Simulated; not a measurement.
# InRh: a vibration from a frozen displacement

The calculation used DFT r2SCAN, scalar-relativistic, plane waves, PAW. The runs took a 500 eV cutoff, a Γ-centred 16×16×16 mesh and Gaussian smearing (0.15 eV). No spin polarisation. Energies are free energies at this smearing, counted from the undisturbed cell; pressure is positive in compression.

Zero of the scan (as given, not relaxed at this level; it stands at 1.3 GPa, and it needn't be the usual structure):

```
CELL_PARAMETERS angstrom
3.19600 0.00000 0.00000
0.00000 3.19600 0.00000
0.00000 0.00000 3.19600
ATOMIC_POSITIONS crystal
In 0.50000 0.50000 0.50000
Rh 0.00000 0.00000 0.00000
```

Every In atom is moved by x along the Cartesian unit vector (-0.577, -0.577, -0.577); the cell and all other atoms stay fixed. The cell's volume is 32.65 Å³; the moved atoms weigh 114.818 u together and the others 102.906 u. Some rows repeat others by symmetry and weren't run.

```
  x (Å)  ΔE (meV/cell) total force on the moved atoms along the move (eV/Å) pressure (GPa)
-0.5000        1117.43                                                5.9411         22.1097
-0.4375         791.41                                                4.5477         16.6400
-0.3750         542.80                                                3.4511         12.2130
-0.3125         355.29                                                2.5820          8.6832
-0.2500         216.50                                                1.8841          5.9357
-0.1875         117.17                                                1.3122          3.8826
-0.1250          50.65                                                0.8284          2.4594
-0.0625          12.45                                                0.4008          1.6223
 0.0000           0.00                                                0.0000          1.3461
 0.0625          12.45                                               -0.4008          1.6223
 0.1250          50.65                                               -0.8284          2.4594
 0.1875         117.17                                               -1.3122          3.8826
 0.2500         216.50                                               -1.8841          5.9357
 0.3125         355.29                                               -2.5820          8.6832
 0.3750         542.80                                               -3.4511         12.2130
 0.4375         791.41                                               -4.5477         16.6400
 0.5000        1117.43                                               -5.9411         22.1097
```

Task: What frequency belongs to this motion?

Result: The force constant is k = −dF/dx = 6.413 eV/Å², from the parabola through x = -0.0625, 0 and 0.0625. In every cell the moved atoms swing against the rest, so the mass is μ = m₁m₂/(m₁ + m₂) = 54.268 u, and ν̃ = 521.5 cm⁻¹ × √(|k|/μ) = 179 cm⁻¹, at this cell's pressure of 1.3 GPa. To first order in x, and within 1 %, the force on every atom lies along the move and, within each of the two groups, in proportion to the atom's mass, so this is itself a mode at the zone centre of this cell.

Task: How far does the harmonic law reach?

Result: At x = -0.500 Å, kx²/2 = 801.59 meV against the computed 1117.43 meV (+39.4 %): the well stiffens in this direction at large amplitude.

Task: The pressure changes with x². What does that say about the frequency under compression?

Result: With E = k(V)x²/2, k ∝ V^(−2γ) and x scaling with the cell as V^(1/3), P − P0 = −∂E/∂V = (2γ − 2/3) ΔE/V. At x = 0.1250 Å, V(P − P0) = 32.65 × 1.11331 / 160.2 eV = 226.84 meV and ΔE = 50.65 meV, so γ = 1/3 + V(P − P0)/(2ΔE) = 2.57. This is the Grüneisen parameter of the motion under uniform scaling of the cell: shrinking the cell evenly by 1 % in volume raises the frequency by about 2.57 %.

In a metal these slopes depend on the k mesh and the smearing.

Run times: 9 of the runs behind this (r2SCAN single point; inputs of 2 atoms) took 12 to 38 s of wall time each (median 27 s), on one thread of Arm Neoverse V1 or virtual AMD Turin (Zen 5). Launch command: `dft run input.yaml --threads 1 --pin off --max-ram 2560MiB --backend cpu --events-out ev --progress --plain --runs-dir out`. The hosts were shared with other jobs. The program was a development build.
